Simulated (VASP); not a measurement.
Runs of VASP 6.6.1 on BaSn5. Symmetry: P6/mmm, No. 191, hexagonal system. The conventional cell has a = 5.346 Å, b = 5.346 Å, c = 7.064 Å, α = 90.00°, β = 90.00°, γ = 120.00°. Around Ba (site symmetry 6/mmm) lie 14 Sn at 3.53 to 3.71 Å. Sn (site symmetry 3m) is surrounded by 4 Sn at 2.95 to 3.09 Å. Around Sn (site symmetry 6/mmm) lie 12 Sn at 3.42 Å and 2 Ba at 3.53 Å. The cell is a database's computed one.

| task | level | potentials or basis | spin | cell | cutoff (eV) | k mesh for the DOS | occupations for the DOS | pressure (GPa) | largest force (eV/Å) |
| --- | --- | --- | --- | --- | --- | --- | --- | --- | --- |
| band structure | LDA | VASP PAW LDA potentials, release 64 (Ba_sv, Sn_d) | off | P6/mmm, 29.14 Å³/atom | 520 | - | - | -1.4 | 0.06 |
| band structure | PBEsol | VASP PAW PBE potentials, release 64 (Ba_sv, Sn_d) | off | P6/mmm, 29.14 Å³/atom | 520 | - | - | 0.0 | - |
| band structure | PBEsol | VASP PAW PBE potentials, release 64 (Ba_sv, Sn_d) | SOC, no magnetisation | P6/mmm, 29.14 Å³/atom | 520 | - | - | 0.0 | - |
| band structure | r2SCAN | VASP PAW PBE potentials, release 64 (Ba_sv, Sn_d) | off | P6/mmm, 29.14 Å³/atom | 520 | - | - | (a) | 0.09 |
| relaxation of cell and atoms | PBEsol | VASP PAW PBE potentials, release 64 (Ba_sv, Sn_d) | off | relaxed | 600 | - | - | 0.0 | - |

Alike in all rows: k mesh 9 × 9 × 5; smearing methfessel-paxton 0.1 eV.

Question: Estimate the missing entries.

Answer: (a) 1.8.

Caveats: the PAW data sets were made with another functional, which shifts forces and pressure a little (some runs).

Wall time of the runs with 6 atoms in the input: PBEsol cell relaxation, 2.5 min; LDA band structure, 2.9 min; PBEsol band structure, 3.3 min; r2SCAN band structure, 8 min; PBEsol band structure with spin-orbit coupling, 20 min. They ran on 4 MPI ranks of Intel Xeon 6975P-C (Granite Rapids). Launch command of the longest: `mpirun -np 4 vasp_ncl > vasp.out`. The times give a sense of scale, and aren't a controlled comparison. The hosts were shared, so the times are rough.
